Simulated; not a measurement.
## K₃ScV₂O₈, one structure, two calculations

Cell: a Materials Project structure (computed, not necessarily an observed phase).

```cif
data_K3ScV2O8
_symmetry_space_group_name_H-M 'P-3m1'
_symmetry_Int_Tables_number 164
_cell_length_a 5.8339
_cell_length_b 5.8339
_cell_length_c 7.4869
_cell_angle_alpha 90.000
_cell_angle_beta 90.000
_cell_angle_gamma 120.000
loop_
_atom_site_label
_atom_site_type_symbol
_atom_site_symmetry_multiplicity
_atom_site_Wyckoff_symbol
_atom_site_fract_x
_atom_site_fract_y
_atom_site_fract_z
K1 K 2 d 0.3333 0.6667 0.6765
K3 K 1 a 0.0000 0.0000 0.0000
Sc Sc 1 b 0.0000 0.0000 0.5000
V V 2 d 0.3333 0.6667 0.2462
O7 O 2 d 0.3333 0.6667 0.0217
O9 O 6 i 0.1696 0.8304 0.3302
```

One atom of each set is listed.

First run. Level of theory: DFT, PBE, plane waves and PAW, scalar-relativistic, 420 eV cutoff, Γ-centred 5×5×3 k-points, Fermi–Dirac smearing 0.02 eV.

| site | V_zz (10²¹ V/m²) | η |
| --- | --- | --- |
| K1 | -0.25 | 0.00 |
| K3 | -1.56 | 0.00 |
| Sc | -0.77 | 0.00 |
| V | -3.20 | 0.00 |
| O7 | 0.48 | 0.00 |
| O9 | 2.60 | 0.83 |

Second run. The same atoms and settings, except that the gradients are read without the response of the frozen cores to their surroundings (frozen_core: stored), which the first run includes.

Q: What does the second run give?

A: 

```json
{"site": "K1", "V_zz": "-0.25", "η": "0.00", "change of V_zz": "0.00"}
{"site": "K3", "V_zz": "-1.54", "η": "0.00", "change of V_zz": "+0.02"}
{"site": "Sc", "V_zz": "-0.77", "η": "0.00", "change of V_zz": "0.00"}
{"site": "V", "V_zz": "-3.22", "η": "0.00", "change of V_zz": "-0.02"}
{"site": "O7", "V_zz": "0.55", "η": "0.00", "change of V_zz": "+0.07"}
{"site": "O9", "V_zz": "2.71", "η": "0.81", "change of V_zz": "+0.11"}
```

The largest change of V_zz is on O9, from 2.60 to 2.71. In per cent, |V_zz| changes by -2 on K, -1 on Sc, 0 on V, +4 on O (all sites that start above 0.5).

The largest force is 1.1 eV/Å, so the atoms aren't at the calculated equilibrium and relaxing them would move these values.

Timing: of two timed runs behind this (inputs of 14 atoms), the shorter needed 22 s of wall time and the longer 23 s, on one thread of Arm Neoverse V1. Launch command: `dft run input.yaml --threads 1 --pin off --max-ram 2560MiB --backend cpu --events-out ev --progress --plain --runs-dir out`. The hosts were shared, so the times are rough. The program was a development build.
